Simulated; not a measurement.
Na₂Te (Fm-3m), a vibration from a frozen displacement

Theory: DFT PBEsol, scalar-relativistic, plane waves, PAW. Settings: plane waves to 420 eV, k-mesh 6×6×6 (Γ-centred), Gaussian smearing 0.05 eV. Spin–orbit coupling is left out, which matters for the heavy elements here. No spin polarisation. Energies are free energies at this smearing, counted from the undisturbed cell; pressure is positive in compression.

Reference structure (as given, not relaxed at this level; it stands at -0.5 GPa, and it needn't be the usual structure):

```
CELL_PARAMETERS angstrom
0.00000 3.65700 3.65700
3.65700 0.00000 3.65700
3.65700 3.65700 0.00000
ATOMIC_POSITIONS crystal
Na 0.25000 0.25000 0.25000
Na 0.75000 0.75000 0.75000
Te 0.00000 0.00000 0.00000
```

Every Na atom is moved by x along the Cartesian unit vector (0.707, 0.707, 0.000); the cell and all other atoms stay fixed. The cell's volume is 97.81 Å³; the moved atoms weigh 45.980 u together and the others 127.600 u. Some rows repeat others by symmetry and weren't run.

```csv
x (Å),ΔE (meV/cell),total force on the moved atoms along the move (eV/Å),pressure (GPa)
-0.3000,98.69,0.6921,0.0168
-0.2625,74.63,0.5917,-0.1121
-0.2250,54.24,0.4967,-0.2229
-0.1875,37.32,0.4064,-0.3161
-0.1500,23.70,0.3205,-0.3918
-0.1125,13.25,0.2373,-0.4504
-0.0750,5.86,0.1570,-0.4921
-0.0375,1.46,0.0781,-0.5171
0.0000,0.00,0.0000,-0.5254
0.0375,1.46,-0.0781,-0.5171
0.0750,5.86,-0.1570,-0.4921
0.1125,13.25,-0.2373,-0.4504
0.1500,23.70,-0.3205,-0.3918
0.1875,37.32,-0.4064,-0.3161
0.2250,54.24,-0.4967,-0.2229
0.2625,74.63,-0.5917,-0.1121
0.3000,98.69,-0.6921,0.0168
```

**Question.** What frequency belongs to this motion?

**Answer.** The force constant is k = −dF/dx = 2.082 eV/Å², from the parabola through x = -0.0375, 0 and 0.0375. In every cell the moved atoms swing against the rest, so the mass is μ = m₁m₂/(m₁ + m₂) = 33.800 u, and ν̃ = 521.5 cm⁻¹ × √(|k|/μ) = 129 cm⁻¹. To first order in x, and within 1 %, the force on every atom lies along the move and, within each of the two groups, in proportion to the atom's mass, so this is itself a mode at the zone centre of this cell, taken without macroscopic field (the transverse frequency in a polar insulator).

**Question.** How far does the harmonic law reach?

**Answer.** At x = -0.300 Å, kx²/2 = 93.68 meV against the computed 98.69 meV (+5.3 %): the well is still close to harmonic there.

**Question.** The pressure changes with x². What does that say about the frequency under compression?

**Answer.** With E = k(V)x²/2, k ∝ V^(−2γ) and x scaling with the cell as V^(1/3), P − P0 = −∂E/∂V = (2γ − 2/3) ΔE/V. At x = 0.0750 Å, V(P − P0) = 97.81 × 0.03329 / 160.2 eV = 20.32 meV and ΔE = 5.86 meV, so γ = 1/3 + V(P − P0)/(2ΔE) = 2.07. This is the Grüneisen parameter of the motion under uniform scaling of the cell: shrinking the cell evenly by 1 % in volume raises the frequency by about 2.07 %.

Cost: 9 runs of about 0.92 core-minutes in all, on Intel Xeon Platinum 8375C (Ice Lake) (shared hosts).